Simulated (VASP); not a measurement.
## ScCu2 under changes of volume

One of the cells (15.189 Å³/atom); the others are scaled copies at fixed shape and fractional positions:

```
Cu Sc
1.0
    -1.64878    1.64878    4.19048
     1.64878   -1.64878    4.19048
     1.64878    1.64878   -4.19048
Cu Sc
2 1
Direct
  0.32616 0.32616 0.00000
  0.67384 0.67384 0.00000
  0.00000 0.00000 0.00000
```

The cell comes from a database or a generator and needn't be the stable form of this composition.

| Quantity | Value |
| --- | --- |
| Program | VASP 6.6.1 |
| Functional | PBE |
| Potentials or basis | VASP PAW PBE potentials, release 64 (Cu, Sc_sv) |
| Cutoff | 520 eV |
| k mesh | 11 × 11 × 11 |
| Occupations | fermi-dirac, width 0.05 eV |
| Spin | no spin polarisation |

```tsv
volume (Å³/atom)	energy over the lowest point (meV/atom)	pressure (GPa)	largest force (eV/Å)
13.998	42.96	11.2	0.014
14.295	24.84	8.2	0.014
14.593	11.99	5.5	0.014
15.189	?	?	?
15.487	0.00	-1.0	0.017
15.785	3.42	-2.8	0.019
```

Question: What does the run at 15.189 Å³/atom give?

Answer: Energy over the lowest point 0.02 meV/atom; pressure 1.0 GPa; largest force 0.015 eV/Å.

Worked out: A Birch-Murnaghan fit of order 3 (a polynomial in V^(-2/3)) to the other rows has its minimum at 15.34 Å³/atom with B0 = V·E''(V) = 100 GPa and B' = 4.6 at fixed shape and positions, which overstates the stiffness. It gives 0.02 meV/atom at 15.189 Å³/atom, against the run's 0.02, and -dE/dV = 1.0 GPa, against 1.0.

Energies are extrapolated to zero smearing.

Cost: 6 timed runs behind this (PBE equation of state; inputs of 3 atoms) took 98 s to 2.4 min of wall time each (median 1.7 min), on one MPI rank of Intel Xeon 6975P-C (Granite Rapids). Launch command: `mpirun -np 1 vasp_std > vasp.out`. The hosts were shared, so the times are rough.
